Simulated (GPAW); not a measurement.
Input of a GPAW 26.7.0 run:

File run.py:

```python
from ase import Atoms
from ase.filters import FrechetCellFilter
from ase.io import write
from ase.optimize import BFGS
from gpaw import GPAW, PW, setup_paths

setup_paths.insert(0, '.')

atoms = Atoms(['Se', 'Se', 'Ti', 'Ti'],
              cell=[[3.559, 0.0, 0.0],
                    [-1.7795, 3.0821844121, 0.0],
                    [0.0, 0.0, 6.22]],
              scaled_positions=[[0.6666666667, 0.3333333333, 0.75],
                                [0.3333333333, 0.6666666667, 0.25],
                                [0.0, 0.0, 0.5],
                                [0.0, 0.0, 0.0]],
              pbc=True)

calc = GPAW(mode=PW(600),
            xc='PBEsol',
            kpts={'size': (6, 6, 3), 'gamma': True},
            occupations={'name': 'fermi-dirac', 'width': 0.05},
            nbands=34,
            convergence={'density': 1e-05, 'forces': 0.0001},
            maxiter=150,
            txt='gpaw.txt')
atoms.calc = calc
opt = BFGS(FrechetCellFilter(atoms), trajectory='relax.traj', logfile='-')
done = opt.run(fmax=0.02, steps=60)
calc.write('gs.gpw')
write('result.traj', atoms)
print('Converged:', done)
print('Cell:', atoms.cell.cellpar().round(4))
print('Volume:', round(atoms.get_volume(), 4))
print(atoms.get_scaled_positions().round(5))
```

Potentials or basis: PAW data sets generated in the run's folder for this functional, pw.

Run with:

```console
$ gpaw-setup -f PBEsol Se Ti
$ OMP_NUM_THREADS=1 python run.py
```

Predict the relaxed cell.

a = 3.363 Å, b = 3.363 Å, c = 6.737 Å, α = 90.00°, β = 90.00°, γ = 120.00°.

Predict the relaxed volume.

16.50 Å³/atom.

Predict the band gap on the k mesh.

none (metal or under the smearing width).

Final structure:
```yaml
crystal:
  lattice:
    - [3.36319, 0.00000, 0.00000]
    - [-1.68160, 2.91261, 0.00000]
    - [0.00000, 0.00000, 6.73737]
  atoms:
    - { symbol: Se, position: [0.66667, 0.33333, 0.75000] }
    - { symbol: Se, position: [0.33333, 0.66667, 0.25000] }
    - { symbol: Ti, position: [0.00000, 0.00000, 0.50000] }
    - { symbol: Ti, position: [0.00000, 0.00000, 0.00000] }
```

Caveat: the real-space grid changes only in steps as the cell moves.

The PBEsol cell relaxation behind this (4 atoms in its input) needed 3.1 min (wall time) on one thread of Arm Neoverse V1. The host was shared, so the time is rough.
